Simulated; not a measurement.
**AgI: the effect of functional**

AgI:

```
I Ag
1.0
     0.00000    3.21478    3.21478
     3.21478    0.00000    3.21478
     3.21478    3.21478    0.00000
I Ag
1 1
Direct
  0.75000 0.75000 0.75000
  0.00000 0.00000 0.00000
```

Measurements of this composition are mostly on another form, of space group No. 229.

The cell isn't the ideal one: volume scaled by 0.98.

Alike in all runs:

```yaml
Program: an electronic-structure code
Task: single point
Potentials_or_basis: built-in PAW
k_mesh: 7 × 7 × 7
Occupations: fermi-dirac, width 0.05 eV
Spin: no spin polarisation
```

| functional | cutoff | gap on the mesh (eV) | pressure (GPa) |
| --- | --- | --- | --- |
| LDA | 420 eV (not typed: the program's choice for these potentials) | 1.05 | -1.4 |
| PBE | 420 eV (not typed: the program's choice for these potentials) | 1.34 | 3.0 |
| PBEsol | 420 eV (not typed: the program's choice for these potentials) | 1.20 | 0.3 |
| r2SCAN | 500 eV (not typed: the program's choice for these potentials) | ? | ? |

Q: What does the run with functional r2SCAN give?

A: gap on the mesh 1.82 eV; pressure 2.4 GPa.

Caveats: odd divisions of the mesh miss points on the zone boundary, where band edges often lie, so the gap on the mesh can be too wide; spin-orbit coupling is left out, which moves the levels of the heavy elements; the PAW data sets come from PBE, with cores solved anew for the run's functional, which leaves a small shift of forces and pressure (some runs).

Wall-clock times with 2 atoms in the input: PBEsol single point, 5.2 s; LDA single point, 5.3 s; PBE single point, 5.5 s; r2SCAN single point, 8 s. They ran on 2 threads of Intel Xeon at 2.5 GHz (Skylake/Cascade Lake). Launch command: `dft run input.yaml --threads 2 --pin off --max-ram 5632MiB --backend cpu --events-out ev --progress --plain --runs-dir out`. Each time covers all that its run computed. The hosts were shared with other jobs. The program was a development build.
